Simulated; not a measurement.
One structure, 4 elements: BP, AlP, GaP, InP

Plane-wave DFT with scalar-relativistic PAW potentials, cutoff 420 eV, Γ-centred meshes chosen by cell and gap, Gaussian smearing with energies taken to zero width. Every cell was relaxed (cell and atoms) in a run of its own, within the symmetry of its start. Functional: LDA.

All members share space group F-43m and the same sites; only the element on one set of sites changes (B, Al, Ga, In). Members needn't be the stable form of their composition. Energies over the elements, where given, are against the elements' standard states in the same functional (H₂, N₂, O₂ and halogens uncorrected, Hg as a solid). The first member:

Space group F-43m (No. 216). a = 4.491 Å, b = 4.491 Å, c = 4.491 Å, α = 90.00°, β = 90.00°, γ = 90.00°
```json
{"atom": "B", "site": "4a", "symmetry": "-43m", "x": "0.0000", "y": "0.0000", "z": "0.0000"}
{"atom": "P", "site": "4c", "symmetry": "-43m", "x": "0.2500", "y": "0.2500", "z": "0.2500"}
```

Q: How do size, gap and binding change down the group?

A:
```tsv
compound	V (Å³/atom)	a (Å)	gap on mesh (eV)	energy over elements (eV/atom)
BP	11.32	4.491	1.15	-0.453
AlP	20.06	5.434	1.42	-0.602
GaP	19.59	5.391	1.43	-0.413
InP	24.74	5.828	0.57	-0.216
```

Over the series the volume has no steady trend down the group (least for B); the gap has no steady trend; binding against the elements is strongest for Al. Ga is no larger than Al here (19.59 against 20.06 Å³/atom), as one expects from the filled 3d shell's poor screening.

Cost: 9 timed runs behind this needed 0.89 to 46 s of wall time each (median 6.3 s), on 1 to 8 threads of various Arm Neoverse and Intel Xeon processors (where recorded). Some hosts were shared with other jobs. The program was a development build.
